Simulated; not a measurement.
# WTeSe (TeWSe-type): one cell under locks on the spin (series 3), part 2 of 4

Aim: hold or release the moments of WTeSe (TeWSe-type) in several ways at one fixed cell, and compare the energies. Cell and atoms stay fixed.

DFT PBEsol+U (U_eff = 5 eV on W d), plane waves, PAW, no spin–orbit coupling unless a run says so. Earlier steps stand in the parts before.

### 3 Antiferromagnetic directions held

input.yaml

```yaml
crystal:
  lattice:
    - [3.43710464, 0.0, 0.0]
    - [-1.71855232, 2.97661993, 0.0]
    - [0.0, 0.0, 24.47412973]
  atoms:
    - { symbol: Se, position: [0.6666666667, 0.3333333333, 0.083281] }
    - { symbol: Se, position: [0.6666666667, 0.3333333333, 0.217649] }
    - { symbol: Te, position: [0.3333333333, 0.6666666667, 0.527705] }
    - { symbol: Te, position: [0.3333333333, 0.6666666667, 0.375117] }
    - { symbol: W, position: [0.3333333333, 0.6666666667, 0.150433], spin: 2.0 }
    - { symbol: W, position: [0.6666666667, 0.3333333333, 0.451419], spin: -2.0 }
basis:
  ecutwfc: 420
  ecutrho_ratio: 4
kpoints:
  mp_grid: { grid: [6, 6, 1] }
hamiltonian:
  xc: pbesol
  hubbard:
    sites:
      - { site: 4, l: d, u_eff: 5.0, starting_ns: [{ spin: up, occupation_matrix: s4up }, { spin: down, occupation_matrix: s4down }] }
      - { site: 5, l: d, u_eff: 5.0, starting_ns: [{ spin: up, occupation_matrix: s5up }, { spin: down, occupation_matrix: s5down }] }
    occupation_matrices:
      s4up:
        matrix:
          - [0.97, 0.0, 0.0, 0.0, 0.0]
          - [0.0, 0.02, 0.0, 0.0, 0.0]
          - [0.0, 0.0, 0.02, 0.0, 0.0]
          - [0.0, 0.0, 0.0, 0.02, 0.0]
          - [0.0, 0.0, 0.0, 0.0, 0.97]
      s4down:
        matrix:
          - [0.02, 0.0, 0.0, 0.0, 0.0]
          - [0.0, 0.02, 0.0, 0.0, 0.0]
          - [0.0, 0.0, 0.02, 0.0, 0.0]
          - [0.0, 0.0, 0.0, 0.02, 0.0]
          - [0.0, 0.0, 0.0, 0.0, 0.02]
      s5up:
        matrix:
          - [0.02, 0.0, 0.0, 0.0, 0.0]
          - [0.0, 0.02, 0.0, 0.0, 0.0]
          - [0.0, 0.0, 0.02, 0.0, 0.0]
          - [0.0, 0.0, 0.0, 0.02, 0.0]
          - [0.0, 0.0, 0.0, 0.0, 0.02]
      s5down:
        matrix:
          - [0.97, 0.0, 0.0, 0.0, 0.0]
          - [0.0, 0.02005, 0.0, 0.0, 0.00665]
          - [0.0, 0.0, 0.02, 0.0, 0.0]
          - [0.0, 0.0, 0.0, 0.02, 0.0]
          - [0.0, 0.00665, 0.0, 0.0, 0.96995]
    ns_hold: { iters: 8 }
scf:
  occupations: { method: gaussian, width: 0.05 }
  lower_state_search: "off"
  max_iter: 150
output:
  forces: true
  stress: true
  eigenvalues: true
  populations: true
  hubbard: { sites: [{ site: 4, l: d }, { site: 5, l: d }] }
magnetization:
  spin_polarized: true
  spin_locking: { lock_directions: true }
```

The typed matrices put 0.97 on the chosen orbitals and 0.02 on the others, and are held for 8 cycles. 

On the command line:

```
$ dft run input.yaml --threads 4 --pin off --max-ram 6144MiB --backend cpu --events-out ev --progress --plain --runs-dir out
```

Log:

```text
Warning: crystal.symmetry: narrowed to the stabiliser of the occupation matrices — unitary ops 6 → 2; lowered by the specified shells (site 4, l: d), (site 5, l: d); largest admitted image defect 1.3e-15, smallest excluded 7.1e-1 — at a splitting's scale: the group the occupation matrices' own texture admits
Warning: output.stress: scf.convergence.dr2_threshold = 1e-7 eV (the SCF's general default) is looser than the 6e-10 eV advised for a printed stress (1e-10 eV for each atom of the cell: 6). What an SCF threshold leaves in a stress goes as its square root, and in the free energy as the threshold itself, and one threshold admits the most on a small cell: of the crystals measured, under no hybrid functional and no lock of the moments, on runs that ended without the residual-converged pass, on stresses that held no estimate of that error, the worst erred by over 100 MPa in a component at 1e-7 eV an atom and by under 5 at 1e-10. Set scf.convergence.dr2_threshold to 6e-10 eV or tighter. The threshold is an SCF's pass mark: one that does not reach it within its budget of iterations ends unconverged, or closes short of it on a stop that the run arms, and scf.convergence.dr2_threshold's page says what that costs each kind of run
Warning: output.stress: the lock of the moments that magnetization.spin_locking holds to the close lets an SCF meet its threshold on dr2 anywhere within the lock's freeze window, and the stress can move with the moments there: no threshold on dr2 bounds that. The window is the square root of the freeze energy over magnetization.spin_locking.lambda. Set magnetization.spin_locking.freeze_energy_tol to 1e-7 of magnetization.spin_locking.lambda or tighter (1e-7 eV at magnetization.spin_locking.lambda's default), and hold the SCF's own gates tight with it: the threshold on dr2 and, on a non-collinear run, whose gate on the magnetisation can be let go, scf.convergence.magnetization_residual_energy_tol, under 2e-7 eV over the cell's volume in cubic angstroms (a run under these bars is not thereby shown to hold its stress)
Warning: RAYON_NUM_THREADS=4 ignored (pool sized by the plan → 4); use --threads N
Se: projections on atomic orbitals take those of the free atom [Ar] 3d10 4s2 4p4, of charge +0.00 (hamiltonian.pseudopotentials.projection_atoms); the dataset's partial waves leave at most 2.3e-6 of an orbital's norm unspanned inside its sphere
Te: projections on atomic orbitals take those of the free atom [Kr] 4d10 5s2 5p4, of charge +0.00 (hamiltonian.pseudopotentials.projection_atoms); the dataset's partial waves leave at most 7.8e-6 of an orbital's norm unspanned inside its sphere
W: projections on atomic orbitals take those of the free atom [Kr 4d10 4f14] 5s2 5p6 5d4 6s2, of charge +0.00 (hamiltonian.pseudopotentials.projection_atoms); the dataset's partial waves leave at most 6.5e-5 of an orbital's norm unspanned inside its sphere
Engine: dft, aarch64-unknown-linux-gnu
Pseudopotentials: kind: paw
Pseudopotential: Se, paw, valence charge 16, recommended cutoff 420 eV (normal), Se.paw
Pseudopotential: Te, paw, valence charge 16, recommended cutoff 420 eV (normal), Te.paw
Pseudopotential: W, paw, valence charge 14, recommended cutoff 420 eV (normal), W.paw
Functional definition: PBEsol
  exchange = pbesol_x
  correlation = pbesol_c
Crystal: 6 atoms, lattice volume = 250.394 Å³
Basis set: ecut = 420 eV, 4869 PW (Γ), exchange–correlation on 48×48×360 points (8 copies of the dense FFT grid, shifted against one another)
Bands: 58, of which v1, the nominal top of the filled ones, is band 46 counted from 1 (45 counted from 0)
Symmetry: 2 space group operations
k-points: 13 of 36 (time reversal used)
Non-local potential: Se, projectors of the file, l = 0: 2, l = 1: 2, l = 2: 3, l = 3: 1
Non-local potential: Te, projectors of the file, l = 0: 2, l = 1: 2, l = 2: 2, l = 3: 2
Non-local potential: W, projectors of the file, l = 0: 3, l = 1: 2, l = 2: 2, l = 3: 1
PAW form: soft (Blöchl's): semilocal exchange-correlation on the pseudo side does not see the compensation charge
PAW frozen core: Se, regenerated for the run's functional, and the local potential with it (the file was generated under x = pbe(κ = 0.804, μ = 0.2195149727645171), c = pbe(β = 0.06672455060314922))
PAW frozen core: Te, regenerated for the run's functional, and the local potential with it (the file was generated under x = pbe(κ = 0.804, μ = 0.2195149727645171), c = pbe(β = 0.06672455060314922))
PAW frozen core: W, regenerated for the run's functional, and the local potential with it (the file was generated under x = pbe(κ = 0.804, μ = 0.2195149727645171), c = pbe(β = 0.06672455060314922))
PAW one-centre angular grid: Se, 590 points (default); XC on 64 Gauss nodes
PAW one-centre angular grid: Te, 590 points (default); XC on 64 Gauss nodes
PAW one-centre angular grid: W, 590 points (default); XC on 64 Gauss nodes
Starting moments: Σ|m| = 4 μB on 2 of 6 sites
Initial wavefunctions: pseudopotential atomic-orbital guess
Functional: x = pbesol(κ = 0.804, μ = 0.12345679012345678), c = pbesol(β = 0.046)
SCF iter   1: F=-45145.268683 eV  HF=-45148.598189 eV  |F-HF|=3.33e0  |Δ(HF+E_count)|=         —  Δρ=3.02e-2 (↑3.02e-2 ↓2.87e-2)  dr2=4.90e0  dr2_m=1.17e0  M=0.232 μB ∫|m|=3.507 μB  β_m=0.30  ethr=3.10e-3  ⟨swp⟩=7.8  Hψ=6279  notcnv=0  defer=28
preconditioner: auto → none  [metal: Δε(μ)=0.026 eV  Ē_g=9.396 eV  σ=0.050 eV  W_gap=0.28  n_scr=58 (ndim 8)  ℏωp=14.1 eV  f_vac=0.422  D(μ)=3.22/eV (n_scr^D=10)]
SCF iter   2: F=-45118.158997 eV  HF=-45148.594943 eV  |F-HF|=3.04e1  |Δ(HF+E_count)|=   3.25e-3  Δρ=2.46e-2 (↑1.69e-2 ↓2.46e-2)  dr2=3.13e1  dr2_m=6.24e-1  M=-0.759 μB ∫|m|=3.200 μB  β_m=0.18  ethr=3.10e-3  ⟨swp⟩=4.0  Hψ=2875  notcnv=0  defer=112  recentre
SCF iter   3: F=-45064.488132 eV  HF=-45150.787864 eV  |F-HF|=8.63e1  |Δ(HF+E_count)|=    2.19e0  Δρ=3.06e-2 (↑3.06e-2 ↓1.89e-2)  dr2=8.76e1  dr2_m=7.27e-1  M=-0.070 μB ∫|m|=3.077 μB  β_m=0.15  ethr=3.10e-3  ⟨swp⟩=3.1  Hψ=2378  notcnv=0  defer=163
SCF iter   4: F=-45147.810660 eV  HF=-45147.877487 eV  |F-HF|=6.68e-2  |Δ(HF+E_count)|=    2.91e0  Δρ=1.54e-2 (↑1.48e-2 ↓1.54e-2)  dr2=4.88e-1  dr2_m=3.79e-1  M=0.046 μB ∫|m|=3.508 μB  β_m=0.13  ethr=3.10e-3  ⟨swp⟩=2.8  Hψ=2142  notcnv=0  defer=126
SCF iter   5: F=-45147.877567 eV  HF=-45147.955471 eV  |F-HF|=7.79e-2  |Δ(HF+E_count)|=   7.80e-2  Δρ=8.33e-3 (↑8.12e-3 ↓8.33e-3)  dr2=2.04e-1  dr2_m=1.16e-1  M=0.032 μB ∫|m|=3.539 μB  β_m=0.19  ethr=5.30e-4  ⟨swp⟩=3.3  Hψ=2944  notcnv=0  defer=104
SCF iter   6: F=-45147.879087 eV  HF=-45147.991327 eV  |F-HF|=1.12e-1  |Δ(HF+E_count)|=   3.59e-2  Δρ=5.48e-3 (↑5.48e-3 ↓5.32e-3)  dr2=1.70e-1  dr2_m=5.08e-2  M=0.044 μB ∫|m|=3.556 μB  β_m=0.20  ethr=2.22e-4  ⟨swp⟩=3.0  Hψ=2120  notcnv=0  defer=106
SCF iter   7: F=-45148.000261 eV  HF=-45148.010995 eV  |F-HF|=1.07e-2  |Δ(HF+E_count)|=   1.97e-2  Δρ=2.09e-3 (↑2.09e-3 ↓1.81e-3)  dr2=2.02e-2  dr2_m=6.96e-3  M=0.047 μB ∫|m|=3.579 μB  β_m=0.25  ethr=1.85e-4  ⟨swp⟩=2.8  Hψ=1917  notcnv=0  defer=106
SCF iter   8: F=-45148.010267 eV  HF=-45148.014732 eV  |F-HF|=4.46e-3  |Δ(HF+E_count)|=   3.74e-3  Δρ=9.73e-4 (↑9.73e-4 ↓9.01e-4)  dr2=7.06e-3  dr2_m=1.54e-3  M=0.073 μB ∫|m|=3.598 μB  β_m=0.23  ethr=2.20e-5  ⟨swp⟩=2.5  Hψ=2586  notcnv=0  defer=106
SCF iter   9: F=-45148.014608 eV  HF=-45148.015068 eV  |F-HF|=4.60e-4  |Δ(HF+E_count)|=   3.37e-4  Δρ=6.45e-4 (↑6.45e-4 ↓6.26e-4)  dr2=1.72e-3  dr2_m=7.18e-4  M=0.067 μB ∫|m|=3.601 μB  β_m=0.23  ethr=7.68e-6  ⟨swp⟩=2.0  Hψ=1655  notcnv=0  defer=106
Mixer restart at iter 9: flushing history
[... 29 lines left out ...]
SCF iter  39: F=-45152.982332 eV  HF=-45152.982349 eV  |F-HF|=1.68e-5  |Δ(HF+E_count)|=   1.79e-7  Δρ=1.52e-5 (↑1.52e-5 ↓1.08e-5)  dr2=1.79e-5  dr2_m=1.23e-7  M=0.223 μB ∫|m|=3.773 μB  β_m=0.22  ethr=1.60e-9  ⟨swp⟩=2.7  Hψ=2246  notcnv=0  defer=89
SCF iter  40: F=-45152.982349 eV  HF=-45152.982349 eV  |F-HF|=4.49e-7  |Δ(HF+E_count)|=   4.28e-7  Δρ=5.49e-6 (↑5.49e-6 ↓4.55e-6)  dr2=6.52e-7  dr2_m=3.51e-8  M=0.223 μB ∫|m|=3.774 μB  β_m=0.20  ethr=1.60e-9  ⟨swp⟩=2.0  Hψ=2321  notcnv=0  defer=89
SCF iter  41: F=-45152.982349 eV  HF=-45152.982349 eV  |F-HF|=3.15e-8  |Δ(HF+E_count)|=   1.34e-7  Δρ=4.34e-6 (↑4.34e-6 ↓3.90e-6)  dr2=1.75e-7  dr2_m=2.70e-8  M=0.223 μB ∫|m|=3.774 μB  β_m=0.27  ethr=7.09e-10  ⟨swp⟩=2.0  Hψ=1654  notcnv=0  defer=89
iter 42 did not close the SCF: its close was put off for a magnetic moment that had not settled (scf_convergence_deferred on its scf_iter line)
SCF iter  42: F=-45152.982350 eV  HF=-45152.982350 eV  |F-HF|=3.38e-8  |Δ(HF+E_count)|=   1.18e-7  Δρ=3.59e-6 (↑3.59e-6 ↓3.10e-6)  dr2=6.30e-8  dr2_m=1.94e-8  M=0.223 μB ∫|m|=3.774 μB  β_m=0.50  ethr=1.09e-10  ⟨swp⟩=14.1  Hψ=7083  notcnv=0
SCF iter  43: F=-45152.982349 eV  HF=-45152.982350 eV  |F-HF|=3.70e-7  |Δ(HF+E_count)|=   1.65e-7  Δρ=4.03e-6 (↑3.22e-6 ↓4.03e-6)  dr2=4.65e-7  dr2_m=1.16e-8  M=0.223 μB ∫|m|=3.774 μB  β_m=0.40  ethr=6.85e-11  ⟨swp⟩=2.4  Hψ=2318  notcnv=0  recentre
SCF iter  44: F=-45152.982349 eV  HF=-45152.982350 eV  |F-HF|=6.34e-7  |Δ(HF+E_count)|=   3.14e-8  Δρ=4.05e-6 (↑4.05e-6 ↓2.10e-6)  dr2=7.18e-7  dr2_m=1.34e-8  M=0.223 μB ∫|m|=3.774 μB  β_m=0.39  ethr=6.85e-11  ⟨swp⟩=2.8  Hψ=2433  notcnv=0
SCF iter  45: F=-45152.982349 eV  HF=-45152.982350 eV  |F-HF|=7.33e-7  |Δ(HF+E_count)|=   8.94e-8  Δρ=3.04e-6 (↑3.04e-6 ↓1.66e-6)  dr2=7.71e-7  dr2_m=5.16e-9  M=0.223 μB ∫|m|=3.774 μB  β_m=0.28  ethr=6.85e-11  ⟨swp⟩=2.0  Hψ=2134  notcnv=0
SCF iter  46: F=-45152.982349 eV  HF=-45152.982350 eV  |F-HF|=3.99e-7  |Δ(HF+E_count)|=   1.27e-8  Δρ=1.83e-6 (↑1.83e-6 ↓1.62e-6)  dr2=4.19e-7  dr2_m=1.90e-9  M=0.223 μB ∫|m|=3.774 μB  β_m=0.19  ethr=6.85e-11  ⟨swp⟩=2.0  Hψ=1962  notcnv=0
SCF iter  47: F=-45152.982350 eV  HF=-45152.982350 eV  |F-HF|=2.86e-8  |Δ(HF+E_count)|=   1.98e-8  Δρ=1.08e-6 (↑1.08e-6 ↓1.01e-6)  dr2=3.81e-8  dr2_m=1.66e-9  M=0.223 μB ∫|m|=3.774 μB  ethr=6.85e-11  ⟨swp⟩=3.2  Hψ=4719  notcnv=0
SCF 1 converged in 47 iterations: F = -45152.982350 eV  dr2 = 3.81e-8
SCF converged after 47 iterations
Magnetization: 0.2226 μB (46.1113 up, 45.8887 down)
Absolute magnetization: 3.7672 μB (∫|ρ↑−ρ↓|, with the PAW one-centre terms)
Spin contamination: 1.5820 ħ² per cell (⟨S²⟩ above its minimum at these occupations)
Per-site moments (μB) at R_I (Å): [(-0.08725787701594628, 1.0628536849426533), (-0.08603996380426392, 1.0632659253466246), (0.08325764342770671, 1.1239175510316775), (0.08155263699061965, 1.1240282432140567), (1.2489855987643435, 1.0628536849426533), (-1.1659422494582963, 1.1239175510316775)]
--- Magnetisation constraints (ε_frz = 1.0e-4 eV) ---
  site  kind           target                            achieved (μB)             |Δ|max (μB)  g (eV/μB)                 λ_eff  esc  ok   flags
  4     per_site_axis  ê (+0.000, +0.000, +1.000) ≥0.00  (+0.000, +0.000, +1.249)  0.00e0       (+0.0e0, +0.0e0, +0.0e0)  1.000  0    yes
  5     per_site_axis  ê (+0.000, +0.000, -1.000) ≥0.00  (+0.000, +0.000, -1.166)  0.00e0       (+0.0e0, +0.0e0, +0.0e0)  1.000  0    yes
Free energy (F): -45152.982350 eV
Harris-Foulkes:  -45152.982350 eV  (|F-HF|=2.86e-8)
Internal energy: -45152.979433 eV  (E = F + TS)
E sigma→0 (E₀):  -45152.980891 eV
Entropy (-TS):   -0.002917 eV (-0.486 meV/atom)
Fermi energy:    5.102199 eV
--- Per-component energies (eV) ---
  E_band       = -2190.214601
  E_kinetic    = 1507.002892
  E_local      = -68453.572273  (includes V_loc(G=0)·N_el)
  E_nonlocal   = -1789.544881
  E_hartree    = 34008.477664
  E_xc         = -984.749382
  E_vxc        = -882.991440  (∫ρ·V_xc dr)
  E_hubbard    = 9.900342  (on-site DFT+U / exact-exchange correction)
  E_vhub       = -4.967441  (the Hubbard potential's part of the band-sum identity)
  E_paw        = -29780.009403  (= ΣΔE_a)
  E_vpaw       = -583.070095  (= ΣTr[D̂ρ^β])
  E_aug_tail   = -0.001682  (compensation charges beyond the density's cutoff)
  E_ewald      = 20326.307175
  E_core_change = 3.210116  (= ΣΔE_core)
  E_smearing   = -0.002917  (= −TS)
  E_closure    = 0.000000  (closes the sum)
  Σ components = -45152.982350   (vs F -45152.982350, Δ=0.00e0)
--- Specified on-site occupations, and those of the state reported ---
  electrons in the specified blocks: 4.2000 specified, 9.9072 found
  site 5 (l=d) ↓: largest change of an orbital's occupation 0.5319; electrons 2.0000 specified, 3.3433 found; spectral distance 0.8831
  site 4 (l=d) ↑: largest change of an orbital's occupation 0.4725; electrons 2.0000 specified, 3.2565 found; spectral distance 0.7968
  site 5 (l=d) ↑: largest change of an orbital's occupation 0.4481; electrons 0.1000 specified, 1.7916 found; spectral distance 0.7932
  site 4 (l=d) ↓: largest change of an orbital's occupation 0.3808; electrons 0.1000 specified, 1.5158 found; spectral distance 0.6623
--- Forces (eV/Å), atoms counted from 1 ---
  atom   1  Se     0.00000000     0.01096177     0.07579614
  atom   2  Se    -0.00000000     0.00713308    -0.02678183
  atom   3  Te     0.00000000    -0.00997202     0.05584689
  atom   4  Te    -0.00000000    -0.00998815    -0.09847009
  atom   5  W      0.00000000    -0.02001713     0.00768442
  atom   6  W     -0.00000000     0.02186330    -0.01409349
  max |Σ_I F_I| component: 1.91e-5 eV/Å
--- Stress (GPa, compression-positive) ---
        2.913770       0.000000       0.000000
        0.000000       3.925713       0.004960
        0.000000       0.004960      -0.192132
  P = ⅓ Tr σ = 2.2158 GPa (22.158 kbar)
--- Band table (eV; the first three rows and the last of 26) ---
  k-point 0 ↑: bands = ["-69.9000", "-68.5689", "-42.9666", "-42.9664", "-42.9449", "-42.9421", "-42.9419", "-42.9342", "-42.9271", "-42.9171", "-42.9067", "-42.8982", "-34.2318", "-34.2277", "-34.1961", "-32.8041", "-32.7342", "-32.7273", "-31.9122", "-31.9112", "-31.8964", "-31.8954", "-31.8499", "-31.8473", "-31.8441", "-31.8378", "-31.8254", "-31.8213", "-9.9662", "-8.7002", "-8.6229", "-7.6489", "-2.4298", "-0.9068", "-0.0456", "1.7588", "1.9890", "2.6908", "2.7880", "2.7912", "2.9676", "3.7445", "4.2904", "4.3990", "4.4298", "5.5329", "6.6506", "6.9521", "6.9526", "7.2356", "8.1575", "8.1989", "8.2498", "8.5067", "8.7910", "8.9991", "9.5116", "10.3769"]
  k-point 1 ↑: bands = ["-69.8973", "-68.5684", "-42.9663", "-42.9659", "-42.9451", "-42.9418", "-42.9415", "-42.9343", "-42.9268", "-42.9173", "-42.9068", "-42.8980", "-34.2660", "-34.2410", "-34.1887", "-32.8338", "-32.7437", "-32.7400", "-31.9053", "-31.9051", "-31.8987", "-31.8915", "-31.8479", "-31.8437", "-31.8391", "-31.8336", "-31.8270", "-31.8177", "-9.6199", "-8.4808", "-8.2452", "-7.3386", "-1.9226", "-0.4389", "0.4232", "0.7711", "1.5427", "1.9839", "2.2935", "2.5048", "2.5357", "3.2423", "3.7461", "3.8286", "4.4580", "5.3926", "6.0921", "6.3139", "6.5261", "7.1690", "7.4251", "7.4986", "8.2650", "8.5914", "9.4511", "9.6152", "10.1673", "10.9607"]
  k-point 2 ↑: bands = ["-69.8930", "-68.5663", "-42.9662", "-42.9647", "-42.9456", "-42.9417", "-42.9402", "-42.9343", "-42.9262", "-42.9178", "-42.9068", "-42.8974", "-34.3399", "-34.2586", "-34.1739", "-32.8955", "-32.7639", "-32.7632", "-31.9080", "-31.8971", "-31.8917", "-31.8822", "-31.8507", "-31.8490", "-31.8275", "-31.8200", "-31.8114", "-31.8086", "-8.8074", "-8.1249", "-7.0937", "-6.5488", "-1.0956", "-0.5478", "-0.0309", "0.3285", "0.6165", "0.8409", "1.5637", "1.6433", "2.0711", "2.6646", "2.8836", "2.9546", "4.4106", "4.5564", "5.0302", "5.6799", "7.1525", "7.5419", "7.9040", "8.1480", "8.2244", "8.9238", "9.6321", "9.9512", "10.6397", "10.7947"]
  k-point 12 ↓: bands = ["-69.2157", "-69.1497", "-42.9859", "-42.9845", "-42.9633", "-42.9617", "-42.9603", "-42.9494", "-42.9404", "-42.9357", "-42.9220", "-42.9119", "-33.6224", "-33.5799", "-33.5593", "-33.4536", "-33.3834", "-33.2579", "-31.8840", "-31.8733", "-31.8632", "-31.8590", "-31.8368", "-31.8358", "-31.8127", "-31.8076", "-31.8041", "-31.8014", "-8.3127", "-7.9214", "-6.3664", "-6.0266", "-1.4494", "-0.7852", "-0.2093", "-0.0217", "0.1379", "0.8532", "1.4498", "1.5255", "1.6274", "1.9939", "2.7001", "2.8353", "3.4917", "4.7943", "5.3014", "6.5299", "6.8711", "7.8931", "8.0148", "8.3314", "8.4577", "8.6325", "9.0554", "10.0476", "11.1305", "11.4463"]
Occupation matrices written to <dir>
--- Löwdin populations: 6 sites ---
  site symbol       q [e]    m [muB]
     0     Se     16.1986    -0.1448
     1     Se     16.2149    -0.1413
     2     Te     15.9699     0.1507
     3     Te     15.9559     0.1490
     4      W     13.4019     1.7865
     5      W     13.8101    -1.5848
  spilling = 0.004877 (of n_electrons = 92.000000)
--- Occupation matrices: 2 shells (run DFT+U table (all-electron-ortho-atomic); ε = 7.26e-3) ---
  W4 d_5D: site group C3v (3m)
  W4 d_5D up     Tr n = 3.2565  λ = 0.446 0.492 0.492 0.894 0.932  [x2-y2 1.00 E(1.00) | 2× xz 0.50 E(1.00) | xy 1.00 E(1.00) | z2 1.00 A1(1.00)]
  W4 d_5D dn     Tr n = 1.5158  λ = 0.179 0.249 0.287 0.400 0.401  [z2 1.00 A1(1.00) | xy 1.00 E(1.00) | x2-y2 1.00 E(1.00) | 2× yz 0.50 E(1.00)]
  specified occupation → W4 d_5D up: matrix, ‖Δ‖_F = 0.7968, Tr Δ = -1.2565, displaced = 0.7425, d_λ = 0.7968; orbital distance = 0.0075
  specified occupation → W4 d_5D dn: matrix, ‖Δ‖_F = 0.6623, Tr Δ = -1.4158, displaced = 0.7079, d_λ = 0.6623; orbital distance = 0.0000
  W5 d_5D: site group C3v (3m)
  W5 d_5D up     Tr n = 1.7916  λ = 0.193 0.281 0.387 0.462 0.468  [z2 1.00 A1(1.00) | xy 1.00 E(1.00) | x2-y2 1.00 E(1.00) | 2× xz 0.50 E(1.00)]
  W5 d_5D dn     Tr n = 3.3433  λ = 0.470 0.548 0.552 0.859 0.914  [x2-y2 1.00 E(1.00) | 2× xz 0.50 E(1.00) | xy 1.00 E(1.00) | z2 1.00 A1(1.00)]
  specified occupation → W5 d_5D up: matrix, ‖Δ‖_F = 0.7932, Tr Δ = -1.6916, displaced = 0.8458, d_λ = 0.7932; orbital distance = 0.0000
  specified occupation → W5 d_5D dn: matrix, ‖Δ‖_F = 0.8847, Tr Δ = -1.3433, displaced = 0.8413, d_λ = 0.8831; orbital distance = 0.0831
  Tr n, λ and their labels are of the run-group-symmetrised matrices; stabiliser: 2 of 12 elements of G0×{1,Θ} (closed), max defect 1.9e-15 at τ = 1.5e-3
```

Wall time 36 s (4 threads of Arm Neoverse V2, shared host); peak memory 0.87 GiB.

Result: no gap, pressure 2.2 GPa, moments in spheres Se -0.09; Te 0.08; W 1.25, -1.17 μB, largest force component 0.10 eV/Å, 2 symmetry operations imposed.

The shells' filling, with natural orbitals sorted by occupation:

```csv
shell,channel,electrons,over 0.8,0.2 to 0.8,under 0.2
W 5d (atom 5),up,3.26,2,3,0
W 5d (atom 5),down,1.52,0,4,1
W 5d (atom 6),up,1.79,0,4,1
W 5d (atom 6),down,3.34,2,3,0
```

Spin moments on the atoms, as numbers (put along z; the direction is arbitrary without spin–orbit coupling):

```csv
atom,x (μB),y (μB),z (μB)
Se1,0.00,0.00,-0.09
Se2,0.00,0.00,-0.09
Te3,0.00,0.00,0.08
Te4,0.00,0.00,0.08
W5,0.00,0.00,1.25
W6,0.00,0.00,-1.17
```

(Part 2 of 4 ends here.)
